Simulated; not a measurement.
MnPt:

```
Pt Mn
1.0
     2.83000    0.00000    0.00000
     0.00000    2.83000    0.00000
     0.00000    0.00000    3.66000
Pt Mn
1 1
Direct
  0.50000 0.50000 0.50000
  0.00000 0.00000 0.00000
```

```yaml
Program: an electronic-structure code
Task: single point
Functional: PBEsol
Potentials_or_basis: all-electron LAPW, scalar-relativistic
Cutoff: 266 eV (chosen from the basis error)
Basis_error_allowed: 0.001 eV/atom
k_mesh: 9 × 9 × 7
Occupations: fermi-dirac, width 0.05 eV
Spin: collinear spin, ferromagnetic start
Starting_moments: "[0.0, 4.0] μB"
```

On this cell: pressure -4.1 GPa; largest force under 0.003 eV/Å; net moment 4.14 μB per cell; site moments Pt +0.35; Mn +3.75 μB; band gap on the k mesh none (metal or under the smearing width).

The same run follows on a disturbed copy (atoms moved at random, drawn with an rms of 0.05 Å):

```
Pt Mn
1.0
     2.83000    0.00000    0.00000
     0.00000    2.83000    0.00000
     0.00000    0.00000    3.66000
Pt Mn
1 1
Direct
  0.51022 0.50719 0.50277
  0.00312 0.00425 0.99093
```

Problem. What does the disturbed cell give?

Solution. The energy (extrapolated to zero smearing) moves by +3.8 meV/atom; pressure -3.9 GPa; largest force 0.320 eV/Å; net moment 4.14 μB per cell; site moments Pt +0.35; Mn +3.74 μB; band gap on the k mesh none (metal or under the smearing width).

Forces on the atoms (eV/Å):
```
Pt  -0.081 -0.034 -0.308
Mn   0.081  0.034  0.308
```

Stress tensor (GPa, compression positive):
```
-2.65  0.01  0.10
 0.01 -2.64  0.04
 0.10  0.04 -6.53
```

Timing: of two timed runs behind this (PBEsol single point; inputs of 2 atoms), the shorter took 33 s of wall time and the longer 3.9 min, on 2 threads of Arm Neoverse V1. Launch command: `dft run input.yaml --threads 2 --pin off --max-ram 6144MiB --backend cpu --events-out ev --progress --plain --runs-dir out`. The hosts were shared, and the program was a development build.
